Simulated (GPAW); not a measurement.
Runs of GPAW 26.7.0 on SiC. It takes space group P6_3mc (No. 186, hexagonal). Conventional cell: a = 3.076 Å, b = 3.076 Å, c = 10.071 Å, α = 90.00°, β = 90.00°, γ = 120.00°. Si (site symmetry 3m) has 4 C at 1.88 to 1.89 Å as nearest neighbours. Si (site symmetry 3m) is surrounded by 4 C at 1.88 to 1.89 Å. C (site symmetry 3m) is surrounded by 4 Si at 1.88 to 1.89 Å. C (site symmetry 3m) is surrounded by 4 Si at 1.88 to 1.89 Å. The cell is a database's computed one.

```tsv
task	level	potentials or basis	cell	optimizer	fmax	max steps	band path	band points	gap on the mesh (eV)	pressure (GPa)	relaxed volume (Å³/atom)	largest force (eV/Å)
relaxation of cell and atoms	revPBE	the program's PAW data sets (release 1.2.1) made for this functional, pw	relaxed	FIRE	0.05 eV/Å	60	-	-	(b)	0.5	10.65	-
band structure	SOGGA	PAW data sets generated in the run's folder for this functional, pw	as given	-	-	-	GMKGALHA,LM,KH	100	2.11	1.4	-	-
relaxation of cell and atoms	AM05	PAW data sets generated in the run's folder for this functional, pw	relaxed	LBFGS	0.05 eV/Å	100	-	-	2.12	0.0	10.37	0.02
relaxation of cell and atoms	RPBE+D3	the program's PAW data sets (release 1.2.1) made for this functional, pw	relaxed	FIRE	0.05 eV/Å	100	-	-	2.23	0.3	10.50	-
band structure	OLYP	PAW data sets generated in the run's folder for this functional, pw	as given	-	-	-	GMKGALHA,LM,KH	60	(c)	(a)	-	0.02
```

Alike in all rows: no spin polarisation; k mesh 6 × 6 × 2; cutoff (eV) 800; smearing fermi-dirac 0.05 eV.

Question: Fill in the values left out.

Answer: (a) 3.8; (b) 2.22; (c) 2.28.

Caveats: the real-space grid changes only in steps as the cell moves (some runs).

A k mesh can miss the band edges.

Runs at the PBE level aren't shown here.

Wall time of the runs with 8 atoms in the input: AM05 cell relaxation, 98 s; OLYP band structure, 2.8 min; revPBE cell relaxation, 3.5 min; RPBE+D3 cell relaxation, 3.9 min; SOGGA band structure, 4.8 min. They ran on one thread of Intel Xeon Platinum 8488C (Sapphire Rapids). This isn't a like-for-like benchmark. The hosts were shared, so the times are rough.
